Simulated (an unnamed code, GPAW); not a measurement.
Given: the input of a run of the unnamed code on MnIr. Atoms were shifted at random by some hundredths of an Å from the given cell, which wasn't relaxed again for these runs. The cell comes from a database or a generator and needn't be the stable form of this composition.

input.yaml

```yaml
crystal:
  lattice:
    - [1.3245967099, 0.764756267, 4.2398614195]
    - [-1.3245967099, 0.764756267, 4.2398614195]
    - [0.0, -1.5295125341, 4.2398614195]
  atoms:
    - { symbol: Ir, position: [0.008397, -0.014754, -0.005423], spin: 0.6 }
    - { symbol: Mn, position: [0.510435, 0.502579, 0.495505], spin: 4.0 }
kpoints:
  mp_grid: { grid: [12, 12, 12] }
scf:
  occupations: { method: fermi_dirac, width: 0.05 }
hamiltonian:
  xc: pbesol
  pseudopotentials: { kind: all_electron, lapw: { basis_error: 0.001 } }
magnetization:
  spin_polarized: true
output:
  forces: true
  stress: true
  eigenvalues: true
  populations: true
```

Potentials or basis: all-electron LAPW, scalar-relativistic.

Launch:

```sh
$ dft run input.yaml --threads 2 --pin off --max-ram 6144MiB --backend cpu --events-out ev --progress --plain --runs-dir out
```

Set up the same calculation for GPAW 26.7.0 (ASE script). Potentials or basis there: PAW data sets generated for this functional, cutoff 600 eV.

As run (cutoffs and basis follow the program's own potentials, and thresholds, step limits or extra output files can differ):

The input run.py:

```python
from ase import Atoms
from ase.dft.bandgap import bandgap
from ase.io import write
from ase.units import GPa
from ase.parallel import parprint
from gpaw import GPAW, PW, setup_paths

setup_paths.insert(0, '.')

atoms = Atoms(['Ir', 'Mn'],
              cell=[[1.3245967099, 0.764756267, 4.2398614195],
                    [-1.3245967099, 0.764756267, 4.2398614195],
                    [0.0, -1.5295125341, 4.2398614195]],
              scaled_positions=[[0.008397, -0.014754, -0.005423],
                                [0.510435, 0.502579, 0.495505]],
              pbc=True)
atoms.set_initial_magnetic_moments([0.6, 4.0])

calc = GPAW(mode=PW(600),
            xc='PBEsol',
            kpts={'size': (12, 12, 12), 'gamma': True},
            occupations={'name': 'fermi-dirac', 'width': 0.05},
            nbands=28,
            convergence={'density': 1e-05, 'energy': 1e-05},
            maxiter=150,
            txt='gpaw.txt')
atoms.calc = calc
energy = atoms.get_potential_energy()
forces = atoms.get_forces()
stress = atoms.get_stress()
calc.write('gs.gpw')
write('result.traj', atoms)
parprint(f'Energy: {energy:.6f} eV')
parprint('Forces (eV/A):')
parprint(forces.round(4))
parprint('Stress (GPa):', (stress / GPa).round(3))
parprint('Moments:', calc.get_magnetic_moments().round(3))
parprint('Fermi level:', round(calc.get_fermi_level(), 4), 'eV')
parprint(f'Gap: {bandgap(calc)[0]:.4f} eV, direct: {bandgap(calc, direct=True)[0]:.4f} eV')
```

Potentials or basis: PAW data sets generated in the run's folder for this functional, pw.

Launch:

```bash
$ gpaw-setup -f PBEsol Ir Mn
$ OMP_NUM_THREADS=1 mpirun -n 4 gpaw python run.py
```

Both were run:

|  | unnamed code | GPAW |
| --- | --- | --- |
| Pressure | -7.1 GPa | -7.3 GPa |
| Largest force | 0.540 eV/Å | 0.560 eV/Å |
| Net moment | 1.14 μB per cell | 1.07 μB per cell |

Where the unnamed code's input types no cutoff or centring, it takes its own default and a Γ-centred mesh.

The magnetic state is the one that the start led to; the real crystal's order can differ.

Pressure is positive in compression.

Wall times with 2 atoms in the input: PBEsol single point in the unnamed code, 13 min on 2 threads, on Arm Neoverse V1. Time covers all that its run computed. The hosts were shared with other jobs. The unnamed code was a development build.
